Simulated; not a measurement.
# ScCo: atoms shaken at random, then relaxed in the fixed cell

The calculation used DFT, r2SCAN, all-electron LAPW, scalar-relativistic.

Command: `dft run input.yaml --threads 1 --pin off --max-ram 3072MiB --backend cpu --events-out ev --progress --plain --runs-dir out` The run took about 630 s on 1 thread of a shared machine.

```yaml
crystal:
  lattice:
    - [3.145, 0.0, 0.0]
    - [0.0, 3.145, 0.0]
    - [0.0, 0.0, 3.145]
  atoms:
    - { symbol: Sc, position: [0.50585794, 0.50915132, 0.50589383] }
    - { symbol: Co, position: [-0.01017707, -0.01420759, -0.02056326], spin: 2.0 }
magnetization:
  spin_polarized: true
kpoints:
  mp_grid: { grid: [7, 7, 7] }
scf:
  occupations: { method: fermi_dirac, width: 0.05 }
hamiltonian:
  xc: r2scan
  pseudopotentials: { kind: all_electron, lapw: { basis_error: 0.001 } }
output:
  forces: true
  stress: true
relax:
  f_tol: 0.01
  max_steps: 80
```

The run is spin-polarised from parallel moments and ends with 0.21 μB in the cell; other orders may lie lower.

The cell comes from COD entry 1523971, which wasn't checked; take it as a given geometry. The listed cell was then made from it by scaling, straining or moving an atom.

Each frame lists Cartesian positions (Å) and forces (eV/Å). Free energies count from the first step, -58725.5158 eV.

The walk took 4 evaluations in all; steps that aren't listed are left out.

Step 1: E = 0.0 meV

```
Sc    1.5909    1.6013    1.5910    -0.238  -0.345  -0.390
Co   -0.0320   -0.0447   -0.0647     0.238   0.345   0.390
```

Step 2:

```
Sc    1.5741    1.5762    1.5623
Co   -0.0152   -0.0197   -0.0360
```

Problem. Give the energy and forces of step 2.

Solution. E = -31.2 meV
```
Sc    1.5741    1.5762    1.5623    -0.078  -0.108  -0.119
Co   -0.0152   -0.0197   -0.0360     0.078   0.108   0.119
```

Problem. How does the relaxation end?

Solution. It converges, with a = 3.145 Å, b = 3.145 Å, c = 3.145 Å, α = 90.00°, β = 90.00°, γ = 90.00° (conventional cell, space group Pm-3m). The last solve (at the final positions) gives E = -34.6 meV:
```
Sc    1.5658    1.5647    1.5496    -0.001  -0.001  -0.001
Co   -0.0069   -0.0081   -0.0232     0.001   0.001   0.001
```
